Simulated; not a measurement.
YSb2:

```xyz
3
Lattice="1.8013 -3.1850 0.0000 1.8013 3.1850 0.0000 0.0000 0.0000 7.5165" Properties=species:S:1:pos:R:3 pbc="T T T"
Sb    0.9006    1.5925    2.4521
Sb    0.9006   -1.5925    5.0643
Y     0.0000    0.0000    0.0000
```

The cell comes from a database or a generator and needn't be the stable form of this composition.

Base run:

- Program: an electronic-structure code
- Functional: PBE
- Potentials or basis: built-in PAW
- Cutoff: 420 eV (not typed: the program's choice for these potentials)
- k mesh: 9 × 9 × 4
- Occupations: fermi-dirac, width 0.05 eV
- Spin: no spin polarisation
- Hubbard terms: Y d U = 2 eV

Its results: band gap on the k mesh none (metal or under the smearing width); pressure 1.5 GPa; largest force 0.061 eV/Å.

After a change of settings the same cell gave: band gap on the k mesh none (metal or under the smearing width); pressure 4.4 GPa; largest force 0.303 eV/Å. Which change was it?
A. hubbard terms from Y d U = 2 eV to Y d U = 5 eV
B. hubbard terms from Y d U = 2 eV to none; hubbard projectors from ortho-atomic (the default) to none
C. hubbard terms from Y d U = 2 eV to Y d U = 1 eV

A.

Caveats: spin-orbit coupling is left out, which moves the levels of the heavy elements; U without spin polarisation on a metal has little footing; the U is typed as a test and isn't derived for this compound.

Wall-clock times with 3 atoms in the input: PBE+U band structure (7 runs), 21 to 28 s each; PBE band structure, 24 s. They ran on 2 threads of Arm Neoverse V1. Launch command: `dft run input.yaml --threads 2 --pin off --max-ram 5632MiB --backend cpu --events-out ev --progress --plain --runs-dir out`. Each time covers all that its run computed. The hosts were shared with other jobs. The program was a development build.
